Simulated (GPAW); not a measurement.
# CdSe (F-43m) in GPAW: further runs

One crystal, CdSe, is run at these levels: LDA, SCAN+D3, PBE, vdW-DF; tasks: equation of state, band structure.

All numbers are computed with GPAW 26.7.0; they aren't measurements. Logs are shortened: lines on timing, memory, paths and dates and some standing lists are left out, and cuts for length are marked. The log counts tension as positive stress, the text compression.

## 1. Starting point

Symmetry: F-43m, No. 216, cubic system. Conventional cell: a = 6.141 Å, b = 6.141 Å, c = 6.141 Å, α = 90.00°, β = 90.00°, γ = 90.00°. Cd (site symmetry -43m) has 4 Se at 2.66 Å as nearest neighbours. Around Se (site symmetry -43m) lie 4 Cd at 2.66 Å.

Measurements of this composition are mostly on another form, of space group No. 186.

## 2. Equation of state, LDA

The input, run.py:

```python
from ase.eos import EquationOfState
from ase.io import Trajectory, read
from ase.units import GPa
from gpaw import GPAW, PW

atoms = read('POSCAR')

traj = Trajectory('eos.traj', 'w')
volumes, energies = [], []
for x in [0.94, 0.96, 0.98, 1.0, 1.02, 1.04, 1.06]:
    a = atoms.copy()
    a.set_cell(atoms.cell * x**(1 / 3), scale_atoms=True)
    calc = GPAW(mode=PW(600),
                xc='LDA',
                kpts={'size': (6, 6, 6), 'gamma': True},
                occupations={'name': 'fermi-dirac', 'width': 0.05},
                nbands=18,
                convergence={'density': 1e-05, 'energy': 1e-05},
                maxiter=150,
                txt=f'eos-{x:.2f}.txt')
    a.calc = calc
    energies.append(a.get_potential_energy(force_consistent=True))
    volumes.append(a.get_volume())
    p = -a.get_stress()[:3].mean() / GPa
    calc.write(f'eos-{x:.2f}.gpw')
    traj.write(a)
    print(f'{x:.2f} {volumes[-1]:10.4f} A^3 {energies[-1]:14.6f} eV {p:9.3f} GPa', flush=True)

v0, e0, B = EquationOfState(volumes, energies, eos='birchmurnaghan').fit()
print(f'V0 = {v0:.4f} A^3, E0 = {e0:.6f} eV, B0 = {B / GPa:.2f} GPa')
```

The input, POSCAR:

```
CdSe
1.0
    0.0000000000      3.0702711986      3.0702711986
    3.0702711986      0.0000000000      3.0702711986
    3.0702711986      3.0702711986      0.0000000000
Cd Se
1 1
Direct
    0.0000000000      0.0000000000      0.0000000000
    0.2500000000      0.2500000000      0.2500000000
```

Potentials or basis: the program's PAW data sets (release 1.2.1) made for this functional, pw.

Launch:

```console
$ OMP_NUM_THREADS=1 python run.py
```

Log:

```text
__  _  _
 | _ |_)|_||  |
 |__||  | ||/\| - 26.7.0

Input parameters:
  mode=PW(ecut=600.0),
  convergence={'density': 1e-05, 'energy': 1e-05},
  kpts=MonkhorstPack(size=(6, 6, 6), gamma=True),
  maxiter=150,
  nbands=18,
  occupations=Occupations(name='fermi-dirac', width=0.05),
  xc=XC(name='LDA')

Diagonalizing LCAO Hamiltonian
Converting LCAO to pw mode

            Se

       Cd

Atoms  # Å, Bohr magnetons
|   | symbol |        x |        y |        z |    initial magnetic moments |
|---|--------|----------|----------|----------|-----------------------------|
| 0 |     Cd | 0.000000 | 0.000000 | 0.000000 | ( 0.0000,  0.0000,  0.0000) |
| 1 |     Se | 1.514388 | 1.514388 | 1.514388 | ( 0.0000,  0.0000,  0.0000) |

Unit cell  # Å
| periodic |        x |        y |        z |  lengths |    angles |
|----------|----------|----------|----------|----------|-----------|
|      yes | 0.000000 | 3.028776 | 3.028776 | 4.283336 | 60.000000 |
|      yes | 3.028776 | 0.000000 | 3.028776 | 4.283336 | 60.000000 |
|      yes | 3.028776 | 3.028776 | 0.000000 | 4.283336 | 60.000000 |

Number of symmetries: 24
Symmetry operations  # r_c * U_cc + t_c -> r_c
|    | kind |            matrix            |
|----|------|------------------------------|
|  0 |  E   |  1, 0, 0,  0, 1, 0,  0, 0, 1 |
|  1 |  σ   |  1, 0, 0,  0, 0, 1,  0, 1, 0 |
|  2 |  σ   |  1, 0,-1,  0, 1,-1,  0, 0,-1 |
|  3 |  C3  |  1, 0,-1,  0, 0,-1,  0, 1,-1 |
|  4 |  C3  |  1,-1, 0,  0,-1, 1,  0,-1, 0 |
|  5 |  σ   |  1,-1, 0,  0,-1, 0,  0,-1, 1 |
|  6 |  σ   |  0, 1, 0,  1, 0, 0,  0, 0, 1 |
|  7 |  C3  |  0, 1, 0,  0, 0, 1,  1, 0, 0 |
|  8 |  C2  |  0, 1,-1,  1, 0,-1,  0, 0,-1 |
|  9 |  S4  |  0, 1,-1,  0, 0,-1,  1, 0,-1 |
| 10 |  C3  |  0, 0, 1,  1, 0, 0,  0, 1, 0 |
| 11 |  σ   |  0, 0, 1,  0, 1, 0,  1, 0, 0 |
| 12 |  S4  |  0, 0,-1,  1, 0,-1,  0, 1,-1 |
| 13 |  C3  |  0, 0,-1,  0, 1,-1,  1, 0,-1 |
| 14 |  S4  |  0,-1, 1,  1,-1, 0,  0,-1, 0 |
| 15 |  C2  |  0,-1, 1,  0,-1, 0,  1,-1, 0 |
| 16 |  C3  |  0,-1, 0,  1,-1, 0,  0,-1, 1 |
| 17 |  S4  |  0,-1, 0,  0,-1, 1,  1,-1, 0 |
| 18 |  S4  | -1, 1, 0, -1, 0, 1, -1, 0, 0 |
| 19 |  C3  | -1, 1, 0, -1, 0, 0, -1, 0, 1 |
| 20 |  C3  | -1, 0, 1, -1, 1, 0, -1, 0, 0 |
| 21 |  S4  | -1, 0, 1, -1, 0, 0, -1, 1, 0 |
| 22 |  σ   | -1, 0, 0, -1, 1, 0, -1, 0, 1 |
| 23 |  C2  | -1, 0, 0, -1, 0, 1, -1, 1, 0 |

BZ-sampling:
  Number of BZ points: 216
  Number of IBZ points: 16

  Monkhorst-Pack size: [6, 6, 6]
  Monkhorst-Pack shift: [0.08333333333333333, 0.08333333333333333, 0.08333333333333333]

K-points  # in reciprocal-cell coordinates
|     |                                coordinates |     weight |
|-----|--------------------------------------------|------------|
|   0 | (  0.00000000,   0.00000000,   0.00000000) | 0.00462963 |
|   1 | (  0.16666667,   0.16666667,   0.00000000) | 0.02777778 |
|   2 | (  0.16666667,   0.16666667,   0.16666667) | 0.03703704 |
|   3 | (  0.33333333,   0.16666667,   0.16666667) | 0.05555556 |
|   4 | (  0.33333333,   0.33333333,  -0.33333333) | 0.05555556 |
|   5 | (  0.33333333,   0.33333333,   0.00000000) | 0.02777778 |
|   6 | (  0.33333333,   0.33333333,   0.16666667) | 0.11111111 |
|   7 | (  0.33333333,   0.33333333,   0.33333333) | 0.03703704 |
|   8 | (  0.50000000,   0.33333333,  -0.33333333) | 0.11111111 |
|   9 | (  0.50000000,   0.33333333,  -0.16666667) | 0.05555556 |
| ... |                                            |            |
|  15 | (  0.50000000,   0.50000000,   0.50000000) | 0.01851852 |

Plane wave coefficients: 1874
Cutoff: 600.0 eV

Spin-components: 1 (collinear spins)
Bands:           18
Projectors:      11
Spin-degeneracy: 2
Datatype:        complex128

Parallelization:
  kpt:    1
  domain: 1
  band:   1

Density:
  Valence electrons: 18.0
  Components: 1
  Grid points: [25 25 25]
  Charge: 0.0  # |e|

Potential:
  Grid points: [25 25 25]

species:
  Cd:
    name:    Cadmium
    Z:       48.0
    valence: 12
    core:    36
    charge:  0.0  # [|e|]
    compensation charges:
      type: gauss
      rc: 0.38  # [Å]
      lmax: 2
    cutoffs:
      filter: 2.12  # [Å]
      core: 2.62  # [Å]
    projectors
    | kind |    occ | energy [eV] | rcut [Å] |
    |------|--------|-------------|----------|
    |   5s |  2.000 |      -5.950 |    1.191 |
    |   5p |  0.000 |      -1.328 |    1.228 |
    |   4d | 10.000 |     -11.904 |    1.164 |
    |    s |        |      21.261 |    1.191 |
    |    p |        |      25.883 |    1.228 |
    |    d |        |      15.307 |    1.164 |

    Using partial waves for Cd as LCAO basis

  Se:
    name:    Selenium
    Z:       34.0
    valence: 6
    core:    28
    charge:  0.0  # [|e|]
    compensation charges:
      type: gauss
      rc: 0.27  # [Å]
      lmax: 2
    cutoffs:
      filter: 1.77  # [Å]
      core: 2.67  # [Å]
    projectors
    | kind |    occ | energy [eV] | rcut [Å] |
    |------|--------|-------------|----------|
    |   4s |  2.000 |     -17.472 |    0.847 |
    |   4p |  4.000 |      -6.656 |    1.005 |
    |    s |        |       9.739 |    0.847 |
    |    p |        |      20.555 |    1.005 |
    |    d |        |       0.000 |    0.847 |

    Using partial waves for Se as LCAO basis

Reference energy: -218053.140292  # eV

eigensolver:
  PPCG
  Converge bands: occupied
  niter=2

density mixing:
  MSR1-Mixer
  Pratt-step length: 0.05
  Maximum mixing coefficient: 0.75
  Old densities: 10
  SVD Regularization: 0.005
  Good broyden scale: 1.0
  Trust region scale: 1.0
  Backstep threshold: 4.0
  History deletion threshold: 6.0
  Fourier metric: weight=20.0, sigma=0.015

occupation numbers:
  Fermi-Dirac:
    width: 0.0500  # eV

poisson solver:
  ecut: 4800.0  # eV

xc functional:
  name: None

convergence criteria:
- Maximum integral of absolute [dens]ity change: 1e-05 electrons / valence electron
- Maximum [total energy] change in last 3 cyles: 1e-05 eV / valence electron
- Maximum integral of absolute [eigenst]ate change: 4e-08 eV^2 / valence electron
maximum number of iterations: 150

SCF iterations
|iter     | |      energy | eigst |  dens |
|---------|-|-------------|-------|-------|
|iter:   1| |   -7.310710 | -0.51 |       |
|iter:   2| |   -7.237764 | -2.54 | -1.20 |
|iter:   3| |   -6.970593 | -1.71 | -1.25 |
|iter:   4| |   -6.965518 | -3.58 | -1.80 |
|iter:   5| |   -6.964413 | -3.93 | -2.27 |
|iter:   6| |   -6.964406 | -5.52 | -3.06 |
|iter:   7| |   -6.964406c| -6.90 | -3.63 |
|iter:   8| |   -6.964406c| -7.76c| -4.83 |
|iter:   9| |   -6.964406c| -8.28c| -5.30c|

Converged in 9 steps
Energy contributions relative to reference atoms: (reference = -218053.140292)

Energy contributions:
  Kinetic:          16.410881
  Coulomb:         -14.858555
  Zero:              0.052060
  External:          0.000000
  Xc:               -8.568677
  Entropy:          -0.000230
  Spinorbit:         0.000000
  ----------------------------
  Free energy:      -6.964521
  Extrapolated:     -6.964406

dipole moment: (-23.394774, -23.394774, -23.394774)  # |e|*Ang

Fermi level: 3.659
Eigenvalues  # (at kpt = [0.000, 0.000, 0.000])
| band index |      eig [eV] | occ [0-2] |
|------------|---------------|-----------|
|          0 |        -9.295 |     2.000 |
|          1 |        -4.487 |     2.000 |
|          2 |        -4.487 |     2.000 |
|          3 |        -4.487 |     2.000 |
|          4 |        -4.088 |     2.000 |
|          5 |        -4.088 |     2.000 |
|          6 |         3.456 |     1.966 |
|          7 |         3.456 |     1.966 |
|          8 |         3.456 |     1.966 |
|          9 |         3.803 |     0.107 |
|         10 |         9.232 |     0.000 |
|         11 |         9.232 |     0.000 |
|         12 |         9.232 |     0.000 |
|         13 |        12.989 |     0.000 |
|         14 |        14.614 |     0.000 |
|         15 |        14.614 |     0.000 |
|         16 |        15.344 |     0.000 |
|         17 |        15.344 |     0.000 |

Gap: 0.347 eV
Transition (v -> c):
  (s=0, k=0, n=8, [0.00, 0.00, 0.00]) -> (s=0, k=0, n=9, [0.00, 0.00, 0.00])
No difference between direct/indirect transitions

Stress tensor  # eV/Ang^3
|         x |         y |         z |
|-----------|-----------|-----------|
|  0.009519 |  0.000000 | -0.000000 |
|  0.000000 |  0.009519 | -0.000000 |
| -0.000000 | -0.000000 |  0.009519 |

# Writing to eos-0.96.gpw (mode='')
```

Wall time 22 s (1 thread of AMD EPYC 9R45 (Zen 5), shared host); peak memory 0.23 GiB.

What came out:

```yaml
Equilibrium_volume: "27.03 Å³/atom (rough: see the caveat)"
Bulk_modulus: 59 GPa (rough)
```

Energy against volume, from the lowest point:
```csv
volume (Å³/atom),energy (meV/atom)
27.206,0.00
27.784,3.46
28.363,10.78
28.942,21.51
29.521,35.26
30.100,51.66
30.679,70.42
```

Caveat: the minimum lies near or beyond the end of the volumes run.

## 3. Equation of state, SCAN+D3

run.py, as its differences from that of step 2:

```diff
@@ -1 +1,2 @@
+from ase.calculators.mixing import SumCalculator
 from ase.eos import EquationOfState
@@ -3,5 +4,6 @@
 from ase.units import GPa
+from dftd3.ase import DFTD3
 from gpaw import GPAW, PW
 
-atoms = read('POSCAR')
+atoms = read('CdSe.xyz')
 
@@ -13,3 +15,3 @@
     calc = GPAW(mode=PW(600),
-                xc='LDA',
+                xc='MGGA_X_SCAN+MGGA_C_SCAN',
                 kpts={'size': (6, 6, 6), 'gamma': True},
@@ -20,4 +22,4 @@
                 txt=f'eos-{x:.2f}.txt')
-    a.calc = calc
-    energies.append(a.get_potential_energy(force_consistent=True))
+    a.calc = SumCalculator([calc, DFTD3(method='scan', damping='d3zero')])
+    energies.append(a.get_potential_energy())
     volumes.append(a.get_volume())
```

The input, CdSe.xyz:

```xyz
2
Lattice="0.0000000000 3.0702711986 3.0702711986 3.0702711986 0.0000000000 3.0702711986 3.0702711986 3.0702711986 0.0000000000" Properties=species:S:1:pos:R:3 pbc="T T T"
Cd     0.0000000000      0.0000000000      0.0000000000
Se     1.5351355993      1.5351355993      1.5351355993
```

Potentials or basis: GPAW PAW data sets (gpaw-data 1.2.1), pw.

Launch:

```console
$ OMP_NUM_THREADS=1 python run.py
```

Run time: 74 s. Hardware: 1 thread of AMD EPYC 9R45 (Zen 5), shared host; peak memory 0.91 GiB.

The run converged. Its results:

```yaml
Equilibrium_volume: "28.34 Å³/atom (rough: see the caveat)"
Bulk_modulus: 53 GPa (rough)
```

Energy against volume, from the lowest point:
| volume (Å³/atom) | energy (meV/atom) |
| --- | --- |
| 27.206 | 8.08 |
| 27.784 | 1.79 |
| 28.363 | 0.00 |
| 28.942 | 1.98 |
| 29.521 | 7.71 |
| 30.100 | 16.40 |
| 30.679 | 28.35 |

Caveat: the PAW data sets were made with another functional, which shifts forces and pressure a little.

[end of part 1 of 2]
